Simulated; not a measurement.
CaPd: the change of pressure with volume scale

Periodic Kohn-Sham DFT of a crystal at fixed atoms, scaled to volume_scale times the given cell; pressure positive in compression, energy less spherical unpolarised free atoms, largest_vzz the field gradient of largest size among the nuclei. The results are calculated, by an electronic-structure code.

The cell before it is scaled or strained (space group Pm-3m, No. 221):
```
cell vectors (Å)
   3.5057     0.0000     0.0000
   0.0000     3.5057     0.0000
   0.0000     0.0000     3.5057
atoms (fractions of the cell vectors)
Ca  0.00000  0.00000  0.00000
Pd  0.50000  0.50000  0.50000
```

Settings of every row: method frozen-core PAW; functional PBEsol; relativity scalar; k mesh 12x12x12; filling fermi-dirac; smearing width 0.05 eV; wave cutoff 420 eV; paw set soft_2.

Atom start moment: 0 on all atoms.

Limits: PAW files made with PBE; the cell comes from a prototype or a list of computed structures and needn't be the stable phase.

```csv
row,volume scale,V (Å³/atom),pressure (GPa)
1,0.9405,20.261,1.988
2,0.97,20.896,-0.105
3,1,21.542,-1.908
4,1.03,22.189,-3.434
5,1.06,22.835,?
```

Question: what pressure should row 5 give?

Worked fit of pressure. Take u = (V_r/V)^(2/3) − 1 with V_r = 21.219 Å³ an atom, which is twice the finite (Eulerian) strain; such expansions in the strain, on which the Birch-Murnaghan equation of state is built, carry the rest volume and the bulk modulus. The shown rows have u = 0.03128, 0.01028, -0.01002, -0.02936. Least squares give pressure = −1.0445 + 88.903 × u + 256.7 × u² GPa; a straight line predicts inner rows, each left out in turn, worse (root mean square 0.15 against 0.0034 GPa). The rows lie off it by 0.000, -0.002, 0.002, -0.001. The pressure vanishes at u = 0.0114, or V = 20.86 Å³ an atom, and there the bulk modulus at fixed shape and fractions is B = −V dP/dV = (2/3)(1 + u) dP/du = 63.9 GPa. The withheld row has u = -0.04775, so the fit gives −1.0445 + 88.903 × (-0.04775) + 256.7 × (-0.04775)² = -4.704 GPa.

The calculation gave -4.725 GPa. The fit lies 0.021 GPa (0.31 % of the column's range) above it; its largest miss of a shown row is 0.002 GPa. This row lies beyond the range of the fit.

Run times: 5 timed runs behind this (inputs of 2 atoms) took 4.5 to 12 s of wall time each (median 5.3 s), on one thread of Arm Neoverse V1. Launch command: `dft run input.yaml --threads 1 --pin off --max-ram 2048MiB --backend cpu --events-out ev --progress --plain --runs-dir out`. The hosts were shared, and the program was a development build.
